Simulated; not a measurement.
I need the levels without and with spin-orbit coupling of CdTe, space group P6_3mc. Use the program's Python interface. Settings (first run): LDA, PAW, the default cutoff (420 eV here), 6×6×4 k-points, fixed occupations.

```
Cd Te
1.0
     4.63327    0.00000    0.00000
    -2.31663    4.01253    0.00000
     0.00000    0.00000    7.60243
Cd Te
2 2
Direct
  0.33333 0.66667 0.00036
  0.66667 0.33333 0.50036
  0.33333 0.66667 0.37464
  0.66667 0.33333 0.87464
```

`cdte_soc.py`:
```python
'''Levels of CdTe without and with spin-orbit coupling.'''

import dft as az


def main() -> None:
    lattice = az.Lattice.of(
        (4.63326715, 0.0, 0.0),
        (-2.31663358, 4.01252706, 0.0),
        (0.0, 0.0, 7.60243218),
    )
    sites = [
        ('Cd', (1 / 3, 2 / 3, 0.0003646)),
        ('Cd', (2 / 3, 1 / 3, 0.50036456)),
        ('Te', (1 / 3, 2 / 3, 0.37463544)),
        ('Te', (2 / 3, 1 / 3, 0.87463544)),
    ]
    crystal = az.Crystal(lattice=lattice)
    for symbol, position in sites:
        crystal = crystal.atom(symbol, position)

    model = crystal.calculation()
    model = model.functional('LDA')
    model = model.kpoints(6, 6, 4)
    model = model.occupations('fixed')
    model = model.band_table()
    for label, variant in (('scalar-relativistic', model), ('spin-orbit', model.spin(soc=True))):
        data = variant.run(threads=1, backend='cpu').report
        zero = data['band_edges_ev'][0] if data.get('band_edges_ev') else data['fermi_energy_ev']
        near = [round(e - zero, 3) for e in data['eigenvalues_ev'][0] if abs(e - zero) < 2]
        print(label)
        print('  band edges (eV):', [round(e, 3) for e in data.get('band_edges_ev') or []] or 'none reported')
        print('  levels at k =', data['kpoints_frac'][0], 'within 2 eV of the zero:', near)


if __name__ == '__main__':
    main()
```

```console
$ python cdte_soc.py
DeckWarning: basis.ecutwfc = 420 eV, auto-derived from the records' recommended cutoffs: set by Cd (normal level)
scalar-relativistic
  band edges (eV): [6.64, 7.074]
  levels at k = [0.0, 0.0, 0.0] within 2 eV of the zero: [-0.751, -0.751, -0.075, -0.0, 0.0, 0.434, 1.445]
spin-orbit
  band edges (eV): [6.925, 7.086]
  levels at k = [0.0, 0.0, 0.0] within 2 eV of the zero: [-1.321, -1.321, -0.914, -0.914, -0.78, -0.78, -0.055, -0.055, -0.0, 0.0, 0.161, 0.161, 1.162, 1.162]
```
(Warnings from the package without file and line, repeats left out.)

Reading the output:
- The computed bands are complete only to about 4.8 eV above the Fermi level.
- The structure comes from a database of computed cells and needn't be a stable or known phase.
- Levels are Kohn-Sham eigenvalues on this mesh.
- With spin-orbit coupling each level holds one electron and, with inversion or at time-reversal points, comes in pairs; a window in energy can cut a split set.
- It ran for 80 s on 1 thread of Arm Neoverse V1, on a shared host, peak memory 0.93 GiB.
